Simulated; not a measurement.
Input and command of a calculation (plane waves; scalar-relativistic PAW potentials unless the input names others):

```yaml
crystal:
  lattice:
    - [-4.4960793839, 4.4960793839, -6.3218889401]
    - [-4.4960793839, -4.4960793839, 6.3218889401]
    - [4.4960793839, 4.4960793839, 6.3218889401]
  atoms:
    - { symbol: Cd, position: [0.25, 0.6339231106, 0.3839231106] }
    - { symbol: Cd, position: [0.75, 0.1339231106, 0.3839231106] }
    - { symbol: Cd, position: [0.75, 0.6339231106, 0.8839231106] }
    - { symbol: Cd, position: [0.25, 0.1339231106, 0.8839231106] }
    - { symbol: Cd, position: [0.25, 0.1160768894, 0.3660768894] }
    - { symbol: Cd, position: [0.75, 0.6160768894, 0.3660768894] }
    - { symbol: Cd, position: [0.75, 0.1160768894, 0.8660768894] }
    - { symbol: Cd, position: [0.25, 0.6160768894, 0.8660768894] }
    - { symbol: Te, position: [0.5, 0.25, 0.75] }
    - { symbol: Te, position: [0.0, 0.75, 0.75] }
    - { symbol: Te, position: [0.0, 0.25, 0.25] }
    - { symbol: Te, position: [0.5, 0.75, 0.25] }
    - { symbol: Se, position: [0.5, 0.25, 0.25] }
    - { symbol: Se, position: [0.0, 0.75, 0.25] }
    - { symbol: Se, position: [0.0, 0.25, 0.75] }
    - { symbol: Se, position: [0.5, 0.75, 0.75] }
basis:
  ecutwfc: 500
  ecutrho_ratio: 1
kpoints:
  mp_grid: { grid: [4, 4, 4] }
hamiltonian:
  xc: r2scan
scf:
  occupations: { method: gaussian, width: 0.05 }
  max_iter: 75
output:
  forces: true
  eigenvalues: true
  stress: true
```

```bash
dft run input.yaml --threads 2 --pin off --max-ram 5120MiB --backend cpu --events-out ev --progress --plain --runs-dir out
```

Abridged log:
```
Pseudopotentials: kind: paw
Pseudopotential: Cd, paw, valence charge 20, recommended cutoff 500 eV (meta_gga)
Pseudopotential: Te, paw, valence charge 16, recommended cutoff 500 eV (meta_gga)
Pseudopotential: Se, paw, valence charge 16, recommended cutoff 500 eV (meta_gga)
Functional definition: r2SCAN
Crystal: 16 atoms, lattice volume = 511.181 Å³
Basis set: ecut = 500 eV, 13019 PW (Γ), exchange–correlation on 200×200×200 points (64 copies of the dense FFT grid, shifted against one another)
Bands: 173, of which v1, the nominal top of the filled ones, is band 144 counted from 1 (143 counted from 0)
Symmetry: 32 space group operations
Space group: P-4m2 (ITA 115), of the structure as read, at distance tolerance 8.0e-5 Å
k-points: 13 of 64 (time reversal used)
Initial density: superposition of atomic densities (neutral atoms: chi_scale 0, normalization atom), corrected by the library's trained network
Initial wavefunctions: pseudopotential atomic-orbital guess
Functional: x = r2scan, c = r2scan; τ floored in thin density (d = 2e-4 eV/Å³)
SCF iter   1: F=—  HF=-116052.193186 eV  |F-HF|=—  |Δ(HF+E_count)|=         —  Δρ=5.13e-3  dr2=8.38e-2  dr2_τ=3.50e-1  ethr=1.77e-3  ⟨swp⟩=6.1  Hψ=8063  notcnv=0  defer=72
SCF iter   2: F=—  HF=-116052.263508 eV  |F-HF|=—  |Δ(HF+E_count)|=   7.03e-2  Δρ=2.92e-3  dr2=2.24e-2  dr2_τ=2.10e-4  ethr=2.91e-5  ⟨swp⟩=2.0  Hψ=4545  notcnv=0  defer=291
SCF iter   3: F=—  HF=-116052.299708 eV  |F-HF|=—  |Δ(HF+E_count)|=   3.62e-2  Δρ=7.46e-4  dr2=2.61e-3  dr2_τ=1.61e-4  ethr=7.77e-6  ⟨swp⟩=2.0  Hψ=3916  notcnv=0  defer=200
automatic band count: iteration 3 solves 166 bands in place of 173: the levels show a gap, and the empty bands left out lie too high to hold charge; the band table lists the bands solved (type scf.n_extra_bands for more)
SCF iter   4: F=—  HF=-116052.300912 eV  |F-HF|=—  |Δ(HF+E_count)|=   1.20e-3  Δρ=2.16e-4  dr2=2.69e-4  dr2_τ=1.27e-5  ethr=9.06e-7  ⟨swp⟩=2.0  Hψ=3826  notcnv=0  defer=200
SCF iter   5: F=—  HF=-116052.301128 eV  |F-HF|=—  |Δ(HF+E_count)|=   2.16e-4  Δρ=5.51e-5  dr2=1.79e-5  dr2_τ=9.63e-7  ethr=9.34e-8  ⟨swp⟩=2.0  Hψ=3830  notcnv=0  defer=200
SCF iter   6: F=—  HF=-116052.300638 eV  |F-HF|=—  |Δ(HF+E_count)|=   4.91e-4  Δρ=1.68e-5  dr2=1.31e-6  dr2_τ=1.43e-8  ethr=6.21e-9  ⟨swp⟩=2.0  Hψ=3830  notcnv=0  defer=200
SCF iter   7: F=—  HF=-116052.300640 eV  |F-HF|=—  |Δ(HF+E_count)|=   1.95e-6  Δρ=6.14e-6  dr2=1.74e-7  dr2_τ=6.27e-9  ethr=4.57e-10  ⟨swp⟩=2.0  Hψ=3830  notcnv=0  defer=200
SCF iter   8: F=-116052.300640 eV  HF=-116052.300640 eV  |F-HF|=1.73e-8  |Δ(HF+E_count)|=   4.22e-8  Δρ=1.34e-6  dr2=6.27e-9  dr2_τ=4.60e-10  ethr=3.47e-11  ⟨swp⟩=9.9  Hψ=8808  notcnv=0
SCF 1 converged in 8 iterations: F = -116052.300640 eV  dr2 = 6.27e-9
SCF converged after 8 iterations
Free energy (F): -116052.300640 eV
Harris-Foulkes:  -116052.300640 eV  (|F-HF|=1.73e-8)
Internal energy: -116052.300640 eV  (E = F + TS)
E sigma→0 (E₀):  -116052.300640 eV
Fermi energy:    7.283662 eV
--- Forces (eV/Å), atoms counted from 1 ---
  atom   1  Cd     0.00000000     0.00000000    -0.00998647
  atom   2  Cd     0.00000000     0.00000000    -0.00998647
  atom   3  Cd     0.00000000     0.00000000    -0.00998647
  atom   4  Cd     0.00000000     0.00000000    -0.00998647
  atom   5  Cd     0.00000000     0.00000000     0.00998647
  atom   6  Cd     0.00000000     0.00000000     0.00998647
  atom   7  Cd     0.00000000     0.00000000     0.00998647
  atom   8  Cd     0.00000000     0.00000000     0.00998647
  atom   9  Te     0.00000000     0.00000000     0.00000000
  atom  10  Te     0.00000000     0.00000000     0.00000000
  atom  11  Te     0.00000000     0.00000000     0.00000000
  atom  12  Te     0.00000000     0.00000000     0.00000000
  atom  13  Se     0.00000000     0.00000000     0.00000000
  atom  14  Se     0.00000000     0.00000000     0.00000000
  atom  15  Se     0.00000000     0.00000000     0.00000000
  atom  16  Se     0.00000000     0.00000000     0.00000000
--- Stress (GPa, compression-positive) ---
        3.745589       0.000000       0.000000
        0.000000       3.745589       0.000000
        0.000000       0.000000       3.798261
  P = ⅓ Tr σ = 3.7631 GPa (37.631 kbar)
```

Q: Find the fault.

A: The fault is a density cutoff too low for products of the waves, which reach up to 4 times the waves' cutoff (basis.ecutrho_ratio: not typed → 1, the first being the value of the sound run). Setting it back cures it. The log, from which this was withheld above, says: «Warning: basis.ecutrho_ratio = 1 (ecutrho = 500 eV) is below the records' recommended 2000 eV» «settings of this run that can trade accuracy for cost: basis.ecutrho_ratio < 4. Do not mix this run's numbers with those of runs without the same settings; the input reference describes each key» The run converged all the same, with an energy at zero smearing 290 meV/atom below the reference's, pressure 3.76 GPa, largest force 0.010 eV/Å, gap on the mesh 0.82 eV, so convergence alone doesn't show that an input is right. A reference run from the same start on usual settings converged with pressure 0.00 GPa, largest force 0.000 eV/Å, gap on the mesh 0.93 eV.

Time: 100 s on 2 threads of Arm Neoverse V2 (shared host), peak memory 2.2 GiB.